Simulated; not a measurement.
A sound run on Gd (Fm-3m), U = 3 eV on Gd f, around-mean-field double counting (DFT, PBE+U, all-electron LAPW, scalar-relativistic):

```yaml
crystal:
  lattice:
    - [0.0, 2.5858190855, 2.5858190855]
    - [2.5858190855, 0.0, 2.5858190855]
    - [2.5858190855, 2.5858190855, 0.0]
  atoms:
    - { symbol: Gd, position: [0.0, 0.0, 0.0], spin: 7.0 }
magnetization:
  spin_polarized: true
kpoints:
  mp_grid: { grid: [11, 11, 11] }
scf:
  occupations: { method: fermi_dirac, width: 0.05 }
hamiltonian:
  xc: pbe
  pseudopotentials: { kind: all_electron, lapw: { basis_error: 0.001 } }
  hubbard: { sites: [{ species: Gd, l: f, u_eff: 3 }], double_counting: amf }
output:
  forces: true
  stress: true
  eigenvalues: true
  hubbard: { sites: [{ species: Gd, l: f }] }
  populations: true
```

It converged in 32 iterations. Site moments (μB): Gd 7.32. Cell moment 7.44 μB. Pressure -1.27 GPa.

The input is then changed, output keys apart:

```diff
+  algorithm: direct_min
```

What happens?

The calculation finished and met its thresholds. Free energy -306693.2361 eV against -306693.2361 eV, cell moment 7.44 μB, pressure -1.27 GPa. The change did no harm here: the energy is that of the sound run to 1 meV per atom.
```
Gd: projections on atomic orbitals take those of the free atom 1s2 2s2 2p6 3s2 3p6 3d10 4s2 4p6 4d10 4f7 5s2 5p6 5d1 6s2, of charge +0.00 (hamiltonian.pseudopotentials.projection_atoms)
LAPW: plane waves up to 6.212 Å⁻¹, error target 1.0e-3 eV per atom; small_component_spin mean_spin; Gd in spheres of 1.828 Å, 28 of its electrons in bands, Dirac shells [] (how accurate: hamiltonian.pseudopotentials.lapw.basis_error, Limitations)
Engine: dft
Pseudopotentials: kind: all_electron
Pseudopotential: Gd, LAPW, valence charge 28, lapw/all_electron/scalar/gaussian/Gd, Koelling and Harmon's equation, gaussian nucleus
Functional definition: PBE
  parameter kappa = 0.804
  parameter beta = 0.06672455060314922
  exchange = pbe_x(kappa = kappa, mu = beta*pi^2/3)
  correlation = pbe_c(beta = beta)
Crystal: 1 atoms, lattice volume = 34.580 Å³
Basis set: ecut = 147.03990128902183 eV, 137 PW (Γ), exchange–correlation at level 2
Bands: 22, of which v1, the nominal top of the filled ones, is band 14 counted from 1 (13 counted from 0)
Symmetry: 48 space group operations
Space group: Fm-3m (ITA 225), of the structure as read, at distance tolerance 3.3e-5 Å
Magnetic group: BNS 225.116 (UNI 1618), of the structure as read, at distance tolerance 3.3e-5 Å
k-points: 56 of 1331
Non-local potential: Gd, projectors of the file, none
Initial density: superposition of atomic densities (chi_scale 0.1, normalization cell)
Starting moments: Σ|m| = 7 μB on 1 of 1 site
[...]
DFT+U double counting: amf (around mean field; hamiltonian.hubbard.double_counting)
--- Forces (eV/Å), atoms counted from 1 ---
  atom   1  Gd     0.00000000    -0.00000000    -0.00000000
  max |Σ_I F_I| component: 4.11e-32 eV/Å
--- Stress (GPa, compression-positive) ---
       -1.269805      -0.000000       0.000000
       -0.000000      -1.269805       0.000000
        0.000000       0.000000      -1.269805
  P = ⅓ Tr σ = -1.2698 GPa (-12.698 kbar)
--- Band table (eV; the first three rows and the last of 112) ---
  k-point 0 ↑: bands = ["-129.8732", "-129.8732", "-129.8239", "-129.8239", "-129.8239", "-31.6406", "-8.7665", "-8.7665", "-8.7665", "8.6062", "8.9236", "8.9333", "8.9333", "8.9333", "9.0338", "9.0338", "9.0338", "14.9174", "14.9174", "14.9174", "17.0519", "17.0519"]
  k-point 1 ↑: bands = ["-129.8732", "-129.8732", "-129.8239", "-129.8239", "-129.8239", "-31.6366", "-8.8175", "-8.7730", "-8.7730", "8.8170", "8.9274", "8.9340", "8.9381", "8.9381", "9.0243", "9.0243", "9.0341", "14.7114", "15.0223", "15.0223", "16.9495", "16.9495"]
  k-point 2 ↑: bands = ["-129.8732", "-129.8732", "-129.8239", "-129.8239", "-129.8239", "-31.6257", "-8.9516", "-8.7905", "-8.7905", "8.9201", "8.9505", "8.9505", "8.9513", "9.0016", "9.0016", "9.0349", "9.4033", "14.2690", "15.2080", "15.2080", "16.8535", "16.8535"]
  k-point 55 ↓: bands = ["-123.9668", "-123.9668", "-123.9668", "-123.9592", "-123.9592", "-28.4208", "-6.8961", "-6.8561", "-6.6460", "13.1855", "13.8941", "13.9955", "14.0682", "14.0808", "14.1890", "14.1962", "14.3223", "14.5402", "14.9412", "17.1129", "20.2075", "21.3465"]
Occupation matrices written to <dir>
--- Löwdin populations: 1 site ---
  site symbol       q [e]    m [muB]
     0     Gd     63.9599     7.4259
  spilling = 0.000627 (of n_electrons = 64.000000)
```

Run times: of two timed runs behind this, the shorter took 50 s of wall time and the longer 1.7 min, on one thread of Arm Neoverse V1. Launch command: `dft run input.yaml --threads 1 --pin off --max-ram 3072MiB --backend cpu --events-out ev --progress --plain --runs-dir out`. The hosts were shared, and the program was a development build.
